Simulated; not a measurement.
Cu3Sn: rattling a relaxed structure

It was relaxed at this level from a Materials Project cell.

The calculation used DFT PBE, scalar-relativistic, plane waves, PAW. Cutoff 420 eV; k points 12×12×10 on the computed 8-atom cell (Γ-centred); Gaussian smearing, width 0.10 eV; no spin polarisation.

The cell below (8 atoms, space group P6_3/mmc (No. 194)) is relaxed within its symmetry.

```
CELL_PARAMETERS angstrom
5.59275 0.00000 0.00000
-2.79638 4.84346 0.00000
0.00000 0.00000 4.31594
ATOMIC_POSITIONS crystal
Cu 0.15537 0.84463 0.75000
Cu 0.31074 0.15537 0.25000
Cu 0.84463 0.68926 0.25000
Cu 0.15537 0.31074 0.75000
Cu 0.68926 0.84463 0.75000
Cu 0.84463 0.15537 0.25000
Sn 0.33333 0.66667 0.25000
Sn 0.66667 0.33333 0.75000
```

For the test it was strained at random (σ = 1.5 % a component), the atoms were moved at random (σ = 0.15 Å), and all was relaxed again on a coarse 6×6×6 mesh (in the run’s order of axes) with 0.20 eV smearing, with no symmetry imposed.

**Question.** Does it come back?

**Answer.** It returns, within 1 meV/atom of the unmoved cell on that mesh and with the same symmetry when read at 0.1 Å. So it is stable against the distortions that fit this cell and that this random move excites. Modes that don't fit the cell aren't tested.

Wall time of the runs with 8 atoms in the input, where recorded: PBE single point, 7.3 s; PBE cell relaxation (2 runs), 2.5 to 5.5 min each. They ran on one thread of Intel Xeon 6975P-C (Granite Rapids). This isn't a like-for-like benchmark. The hosts were shared, so the times are rough. The program was a development build.
